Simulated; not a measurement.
Runs of the program on LaBi. The structure is cubic, space group Fm-3m (No. 225). The conventional cell has a = 6.565 Å, b = 6.565 Å, c = 6.565 Å, α = 90.00°, β = 90.00°, γ = 90.00°. Bi (site symmetry m-3m) has 6 La at 3.28 Å as nearest neighbours. La (site symmetry m-3m) is surrounded by 6 Bi at 3.28 Å.

| task | level | spin | k mesh | cutoff (eV) | q mesh | points for each segment of the path | atoms under strain | gap on the mesh (eV) | pressure (GPa) | V0 of scaled cells (Å³/atom) | B0 (GPa) |
| --- | --- | --- | --- | --- | --- | --- | --- | --- | --- | --- | --- |
| phonons | PBEsol | off | 6 × 6 × 6 | 420 | 2 × 2 × 2 | 8 | - | none | - | - | - |
| equation of state | r2SCAN | off | 7 × 7 × 7 | 500 | - | - | - | - | - | (a) | 51 |
| band structure | PBEsol | SOC, no magnetisation | 7 × 7 × 7 | 420 | - | 14 | - | none | -0.6 | - | - |
| elastic constants | PBEsol | off | 6 × 6 × 6 | 420 | - | - | clamped | none | -0.1 | - | - |
| equation of state | LDA | off | 7 × 7 × 7 | 420 | - | - | - | - | - | (b) | 57 |

Alike in all rows: potentials or basis built-in PAW; cell as given; smearing fermi-dirac 0.05 eV.

**Question.** Fill in the values left out.

**Answer.** (a) 36.96; (b) 34.38.

Caveats: spin-orbit coupling is left out, which moves the levels of the heavy elements (some runs); the PAW data sets come from PBE, with cores solved anew for the run's functional, which leaves a small shift of forces and pressure (some runs); the magnetic or orbital state may not be the lowest (some runs); the PAW data sets were made with another functional, which shifts forces and pressure a little (some runs); elastic constants of metals need much finer meshes, so these are rough (some runs).

A k mesh can miss the band edges, and rows without SOC leave out spin-orbit coupling on Bi, La.

A gap of «none» marks a metal or a gap under the smearing width.

Wall time of the runs: LDA equation of state (2 atoms), 7.3 s; PBEsol elastic-constant run (2 atoms), 8.1 s; r2SCAN equation of state (2 atoms), 19 s; PBEsol band structure with spin-orbit coupling (2 atoms), 29 s; PBEsol phonon run, 31 s. They ran on 2 threads of Arm Neoverse V2. Launch command of the longest: `dft run input.yaml --threads 2 --pin off --max-ram 5632MiB --backend cpu --events-out ev --progress --plain --runs-dir out`. Each time covers all that its run computed. The hosts were shared, and the program was a development build.
